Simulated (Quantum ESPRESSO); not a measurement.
A calculation with Quantum ESPRESSO 7.5 of TePtSe (native input, structure typed inline):

pw.in

```
&CONTROL
  calculation = 'scf'
  prefix = 'pwscf'
  outdir = './tmp'
  pseudo_dir = './pseudo'
  tprnfor = .true.
  tstress = .true.
  disk_io = 'low'
/
&SYSTEM
  ibrav = 0
  celldm(1) = 8
  nat = 3
  ntyp = 3
  ecutwfc = 45
  ecutrho = 360
  nbnd = 21
  occupations = 'smearing'
  smearing = 'fd'
  degauss = 0.00367493
/
&ELECTRONS
  conv_thr = 6d-10
  electron_maxstep = 120
  mixing_beta = 0.5
/
ATOMIC_SPECIES
Pt   195.0840 pt_pbesol_v1.4.uspp.F.UPF
Te   127.6000 te_pbesol_v1.uspp.F.UPF
Se    78.9710 se_pbesol_v1.uspp.F.UPF
CELL_PARAMETERS alat
  0.9230526482168   0.0000000000000   0.0000000000000
 -0.4615263241084   0.7993870423920   0.0000000000000
  0.0000000000000   0.0000000000000   1.2619625264294
ATOMIC_POSITIONS crystal
Pt     0.3333333333    0.6666666667    0.9924856600
Te     0.0000000000    0.0000000000    0.2526146700
Se     0.6666666667    0.3333333333    0.7548986700
K_POINTS automatic
8 8 5 0 0 0
```

pp_density.in

```
&INPUTPP
  prefix = 'pwscf'
  outdir = './tmp'
  filplot = 'density.dat'
  plot_num = 0
/
&PLOT
  nfile = 1
  filepp(1) = 'density.dat'
  iflag = 3
  output_format = 6
  fileout = 'density.cube'
/
```

pp_potential.in

```
&INPUTPP
  prefix = 'pwscf'
  outdir = './tmp'
  filplot = 'potential.dat'
  plot_num = 11
/
&PLOT
  nfile = 1
  filepp(1) = 'potential.dat'
  iflag = 3
  output_format = 6
  fileout = 'potential.cube'
/
```

Potentials or basis: GBRV 1.5 PBEsol.

Run with:

```bash
$ OMP_NUM_THREADS=1 mpirun -n 2 pw.x -nk 2 -in pw.in > pw.out
$ OMP_NUM_THREADS=1 mpirun -n 1 pp.x -in pp_density.in > pp_density.out
$ OMP_NUM_THREADS=1 mpirun -n 1 pp.x -in pp_potential.in > pp_potential.out
```

The cell comes from a database or a generator and needn't be the stable form of this composition.

Q: Write the same calculation in another form: ASE script, structure from a POSCAR.

A: As run:

The input run.py:

```python
import numpy as np
from ase.calculators.espresso import Espresso, EspressoProfile
from ase.io import read

atoms = read('POSCAR')

input_data = {
    'control': {'calculation': 'scf', 'prefix': 'pwscf', 'outdir': './tmp', 'tprnfor': True, 'tstress': True, 'disk_io': 'nowf'},
    'system': {'ecutwfc': 45.0, 'ecutrho': 360.0, 'nbnd': 21, 'occupations': 'smearing', 'smearing': 'fd', 'degauss': 0.00367493},
    'electrons': {'conv_thr': 6e-10, 'electron_maxstep': 120, 'mixing_beta': 0.5},
}
pseudopotentials = {'Te': 'te_pbesol_v1.uspp.F.UPF', 'Se': 'se_pbesol_v1.uspp.F.UPF', 'Pt': 'pt_pbesol_v1.4.uspp.F.UPF'}
profile = EspressoProfile(command='mpirun -n 2 pw.x -nk 2', pseudo_dir='pseudo')
dft = Espresso(profile=profile, input_data=input_data, pseudopotentials=pseudopotentials, kpts=(8, 8, 5), koffset=(0, 0, 0))
atoms.calc = dft

print(f'energy {atoms.get_potential_energy():.8f} eV')
print('forces (eV/A)')
print(np.round(atoms.get_forces(), 6))
print('stress (eV/A^3, Voigt)')
print(np.round(atoms.get_stress(), 8))
print(f'Fermi level {dft.get_fermi_level():.4f} eV')
```

Contents of POSCAR:

```
TePtSe
1.0
    3.9076674072      0.0000000000      0.0000000000
   -1.9538337036      3.3841392442      0.0000000000
    0.0000000000      0.0000000000      5.3424144800
Pt Te Se
1 1 1
Direct
    0.3333333333      0.6666666667      0.9924856600
    0.0000000000      0.0000000000      0.2526146700
    0.6666666667      0.3333333333      0.7548986700
```

Potentials or basis: GBRV 1.5 PBEsol.

The run is started by

```sh
$ OMP_NUM_THREADS=1 python run.py
```

Both were run:

|  | native input, structure typed inline | ASE script, structure from a POSCAR |
| --- | --- | --- |
| Pressure | -1.9 GPa | -1.9 GPa |
| Largest force | 0.335 eV/Å | 0.335 eV/Å |
| Band gap on the k mesh | none (metal or under the smearing width) | none (metal or under the smearing width) |

Keys that steer only the numerical path or the files written may differ.

Time and hardware: of two timed runs behind this (PBEsol single point; inputs of 3 atoms), the shorter needed 24 s of wall time and the longer 26 s, on 2 MPI ranks of Intel Xeon 6975P-C (Granite Rapids). The hosts were shared, so the times are rough.
